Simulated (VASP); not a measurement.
# Compounds in the zincblende structure: relaxed cell and band gap

PBE, VASP 6.6.1. ENCUT (eV): 600. Cutoff, mesh and other numerical settings are chosen for each system.

| System | k mesh | Volume (Å³/atom) | Gap, path and mesh (eV) |
|---|---|---|---|
| CdS | 6 × 6 × 6 | 26.15 | 1.03 |
| BAs | 7 × 7 × 7 | 13.97 | 1.22 |
| GaAs | 6 × 6 × 6 | 23.75 | 0.15 |
| CdSe | 6 × 6 × 6 | 29.88 | 0.48 |
| GaSb | 5 × 5 × 5 | ? | ? |
| BeTe | 6 × 6 × 6 | 22.78 | 2.02 |
| CdTe | 6 × 6 × 6 | 36.32 | 0.57 |

What does the same calculation give for GaSb?

## Answer

Volume (Å³/atom): 30.19; Gap, path and mesh (eV): 0.00.

Limits: Spin-orbit coupling is left out, which matters most with heavy elements; A zero or tiny gap at this level doesn't show that the crystal is a metal.

## Input for CdS

INCAR.step1:
```
PREC = Accurate
ENCUT = 600
EDIFF = 1E-7
ISMEAR = 0
SIGMA = 0.02
LREAL = F
LASPH = T
GGA_COMPAT = F
ALGO = Normal
NELM = 150
ISIF = 3
LWAVE = F
LCHARG = F
GGA = PE
IBRION = 2
EDIFFG = -0.005
NSW = 60
```

INCAR.step2, as INCAR.step1 but for:
```
- NSW = 60
+ NSW = 40
```

INCAR.step3, as INCAR.step2 but for:
```
- ISIF = 3
- IBRION = 2
- EDIFFG = -0.005
- NSW = 40
+ ISIF = 2
+ NBANDS = 16
```

KPOINTS:
```
k-points
0
Gamma
  6 6 6
```

KPOINTS_OPT:
```
path GXWKGLUWLK,UX
8
line-mode
reciprocal
 0.0000000000  0.0000000000  0.0000000000  G
 0.5000000000  0.0000000000  0.5000000000  X

 0.5000000000  0.0000000000  0.5000000000  X
 0.5000000000  0.2500000000  0.7500000000  W

 0.5000000000  0.2500000000  0.7500000000  W
 0.3750000000  0.3750000000  0.7500000000  K

 0.3750000000  0.3750000000  0.7500000000  K
[... 10 lines left out ...]

 0.5000000000  0.2500000000  0.7500000000  W
 0.5000000000  0.5000000000  0.5000000000  L

 0.5000000000  0.5000000000  0.5000000000  L
 0.3750000000  0.3750000000  0.7500000000  K

 0.6250000000  0.2500000000  0.6250000000  U
 0.5000000000  0.0000000000  0.5000000000  X
```

POSCAR.step1:
```
CdS
1.0
    0.0000000000      2.9165000000      2.9165000000
    2.9165000000      0.0000000000      2.9165000000
    2.9165000000      2.9165000000      0.0000000000
Cd S
1 1
Direct
    0.0000000000      0.0000000000      0.0000000000
    0.7500000000      0.7500000000      0.7500000000
```

Commands (each step's output is kept before the next begins):
```
cat potpaw_PBE.64/Cd/POTCAR potpaw_PBE.64/S/POTCAR > POTCAR
cp INCAR.step1 INCAR
cp POSCAR.step1 POSCAR
mpirun -np 1 vasp_std > vasp.out
cp CONTCAR POSCAR
rm WAVECAR CHG
cp INCAR.step2 INCAR
mpirun -np 1 vasp_std > vasp.out
cp CONTCAR POSCAR
rm WAVECAR CHG
cp INCAR.step3 INCAR
mpirun -np 1 vasp_std > vasp.out
```

Time and hardware: 7 timed runs behind this (inputs of 2 atoms) took 24 s to 2.5 min of wall time each (median 92 s), on 1 to 2 MPI ranks of various AMD EPYC and Intel Xeon processors. The hosts were shared with other jobs.
